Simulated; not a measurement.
## K$_{3}$AuO: do energies and stresses tell the same story?

Computed with an electronic-structure code, DFT PBE, scalar-relativistic, plane waves, PAW.

Cutoff 420 eV; k points 8×8×8 on the computed 5-atom cell (Γ-centred); Gaussian smearing, width 0.02 eV; no spin polarisation.

Relaxed cell: Pm-3m, a = 5.315 Å, b = 5.315 Å, c = 5.315 Å, α = 90.00°, β = 90.00°, γ = 90.00°, 5 atoms in the primitive cell. Whether it is the stable form of this composition wasn't checked.

Energies at zero smearing and pressures from the stress tensor, at volumes with shape and atoms relaxed:
```json
{"V (Å³/atom)": "26.419", "E − E(first) (meV/atom)": "0.00", "P (GPa)": "3.173"}
{"V (Å³/atom)": "27.320", "E − E(first) (meV/atom)": "-14.95", "P (GPa)": "2.174"}
{"V (Å³/atom)": "28.221", "E − E(first) (meV/atom)": "-24.73", "P (GPa)": "1.328"}
{"V (Å³/atom)": "29.121", "E − E(first) (meV/atom)": "-30.12", "P (GPa)": "0.612"}
{"V (Å³/atom)": "30.022", "E − E(first) (meV/atom)": "-31.80", "P (GPa)": "0.004"}
{"V (Å³/atom)": "30.923", "E − E(first) (meV/atom)": "-30.34", "P (GPa)": "-0.512"}
{"V (Å³/atom)": "31.823", "E − E(first) (meV/atom)": "-26.19", "P (GPa)": "-0.950"}
{"V (Å³/atom)": "33.024", "E − E(first) (meV/atom)": "-17.19", "P (GPa)": "-1.434"}
```

Question: Check P = −dE/dV between neighbouring volumes, and get the bulk modulus from the pressures alone.

Answer: With 1 eV/Å³ = 160.2 GPa:
```csv
middle V (Å³/atom),−ΔE/ΔV (GPa),mean P (GPa)
26.870,2.659,2.673
27.770,1.740,1.751
28.671,0.960,0.970
29.572,0.298,0.308
30.472,-0.260,-0.254
31.373,-0.738,-0.731
32.424,-1.201,-1.192
```

The two differ by 0.014 GPa at most. The mean of two end pressures misses the average over a step by about ΔV² P″/12, up to 0.014 GPa here; with that taken off 0.001 GPa remains. Around V = 30.022 Å³/atom, the two neighbours give B = −V ΔP/ΔV = 30.022 × 1.124 / 1.801 = 18.7 GPa, against B0 = 18.6 GPa from the Birch–Murnaghan fit of the energies.

Spin–orbit coupling is left out, which can shift energies with elements as heavy as these.

Wall times with 5 atoms in the input, where recorded: PBE single point (8 runs), 9 to 52 s each; PBE cell relaxation, 64 s. They ran on one thread (processor not recorded). This isn't a like-for-like benchmark. The program was a development build.
